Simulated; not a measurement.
An input (plane waves, PAW) for CaMn2As2 that has something wrong with it:

```yaml
crystal:
  lattice:
    - [4.225276764455, -2.886752125377e-11, 0.0]
    - [-2.112638382203, 3.659197016053, 0.0]
    - [0.0, 0.0, 6.9645297966]
  atoms:
    - { symbol: As, position: [0.6666666666667, 0.3333333333333, 0.7416379827] }
    - { symbol: As, position: [0.3333333333333, 0.6666666666667, 0.2583620183] }
    - { symbol: Ca, position: [0.0, 0.0, -4.0e-10] }
    - { symbol: Mn, position: [0.3333333333333, 0.6666666666667, 0.6202147556], spin: 3.5 }
    - { symbol: Mn, position: [0.6666666666667, 0.3333333333333, 0.3797852438], spin: -3.5 }
basis:
  ecutwfc: 500
  ecutrho_ratio: 4
kpoints:
  mp_grid: { grid: [8, 8, 4] }
hamiltonian:
  xc: r2scan
scf:
  occupations: { method: gaussian, width: 0.05 }
  convergence: { dr2_threshold: 0.0 }
  max_iter: 100
output:
  forces: true
  stress: true
magnetization:
  spin_polarized: true
```

Launched as:
```sh
dft run input.yaml --threads 4 --pin off --max-ram 7168MiB --backend cpu --events-out ev --progress --plain --runs-dir out
```

**Question.** What is wrong with it?

**Answer.** A threshold that can't be met. Against the sound input: scf.convergence.dr2_threshold: 0.0 (the cap on iterations is only a precaution).

What the program printed:

```
Error: invalid value for `scf.convergence.dr2_threshold`: must be finite and > 0; got 0 eV
```

The input was refused before any iteration. It ran for 0.02 s on 4 threads of Arm Neoverse V2, on a shared host, peak memory 0.03 GiB. The run before the change (r²SCAN, 500 eV, 8×8×4 mesh) gave:

| run | P (GPa) | gap on the mesh (eV) | cell moment (μB) | largest force component (eV/Å) |
| --- | --- | --- | --- | --- |
| sound | 0.0 | 0.39 | 0.00 | 0.006 |

The two runs also differ in their start: the sound one had the moments 0.00, 0.00, 0.00, 4.45, -4.45 μB typed, and went on from the state of an earlier run.

The chain of runs began from a structure of the Materials Project database, expanded in volume; all values here are this work's own. Such entries can be computed or ordered models and not known phases.

Of that run: The run wasn't fully tested for a lower electronic state.
